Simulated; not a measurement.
Runs of the program on LuNiC2. It takes space group Amm2 (No. 38, orthorhombic). Conventional cell: a = 3.448 Å, b = 4.457 Å, c = 5.914 Å, α = 90.00°, β = 90.00°, γ = 90.00°. Lu (site symmetry mm2) is surrounded by 8 C at 2.56 to 2.60 Å and 6 Ni at 2.88 to 2.89 Å. Ni (site symmetry mm2) has 4 C at 1.91 to 1.96 Å as nearest neighbours. C (site symmetry m) has 1 C at 1.37 Å as nearest neighbours. The cell is a database's computed one.

```tsv
level	cutoff (eV)	gap on the mesh (eV)	pressure (GPa)	moment (μB)	largest force (eV/Å)
revPBE	420	none	7.5	0.00	0.12
BLYP	420	none	11.0	0.00	(a)
RPBE	420	none	8.7	0.00	0.14
PBEsol	420	none	-2.4	0.00	0.14
r2SCAN	500	none	0.7	0.00	0.12
PBE	420	none	(c)	0.00	0.04
LDA	420	none	-8.1	0.00	(b)
```

Alike in all rows: task band structure; potentials or basis built-in PAW; spin collinear, ferromagnetic start; cell as given; k mesh 6 × 6 × 6; smearing fermi-dirac 0.05 eV.

Fill in the values left out.

(a) 0.28; (b) 0.11; (c) 4.3.

Caveats: spin-orbit coupling is left out, which moves the levels of the heavy elements; the starting moments weren't kept; the PAW data sets come from PBE, with cores solved anew for the run's functional, which leaves a small shift of forces and pressure (some runs); the magnetic or orbital state may not be the lowest (some runs).

A k mesh can miss the band edges, and the runs leave out spin-orbit coupling on Lu.

A gap of «none» marks a metal or a gap under the smearing width.

Wall times with 4 atoms in the input: RPBE band structure, 30 s; PBEsol band structure, 31 s; BLYP band structure, 31 s; PBE band structure, 31 s; LDA band structure, 39 s; revPBE band structure, 40 s; r2SCAN band structure, 85 s. They ran on 2 threads of Arm Neoverse V2. Each time covers all that its run computed. The hosts were shared with other jobs. The program was a development build.
